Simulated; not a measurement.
Runs of the program on Cu3N. Symmetry: Pm-3m, No. 221, cubic system. The conventional cell has a = 3.807 Å, b = 3.807 Å, c = 3.807 Å, α = 90.00°, β = 90.00°, γ = 90.00°. Cu (site symmetry 4/mmm) has 2 N at 1.90 Å as nearest neighbours. N (site symmetry m-3m) is surrounded by 6 Cu at 1.90 Å.

| task | level | cell | points for each segment of the path | gap on the mesh (eV) | pressure (GPa) | relaxed volume (Å³/atom) |
| --- | --- | --- | --- | --- | --- | --- |
| band structure | HSEsol | as given | 4 | 0.91 | -2.7 | - |
| relaxation of cell and atoms | HSEsol | relaxed | - | (b) | 0.0 | 13.49 |
| band structure | B3LYP5 | as given | 4 | 1.54 | 6.3 | - |
| relaxation of cell and atoms | B3LYP5 | relaxed | - | (c) | 0.0 | (a) |

Alike in all rows: potentials or basis built-in PAW; no spin polarisation; k mesh 4 × 4 × 4; cutoff (eV) 420; smearing fermi-dirac 0.05 eV.

Q: Fill in the values left out.

A: (a) 14.55; (b) 0.82; (c) 1.75.

Caveats: the PAW data sets come from PBE, with cores solved anew for the run's functional, which leaves a small shift of forces and pressure; the thresholds are loose for stress (some runs); the plane-wave basis is chosen anew once the cell has moved, so the energies of steps on either side of that aren't comparable (some runs).

A k mesh can miss the band edges.

Wall times with 4 atoms in the input: HSEsol cell relaxation, 67 s; B3LYP5 cell relaxation, 68 s; B3LYP5 band structure, 78 s; HSEsol band structure, 2 min. They ran on 2 threads of AMD EPYC 7B13 (Zen 3) or Intel Xeon Platinum 8581C (Emerald Rapids). This isn't a like-for-like benchmark. The hosts were shared with other jobs. The program was a development build.
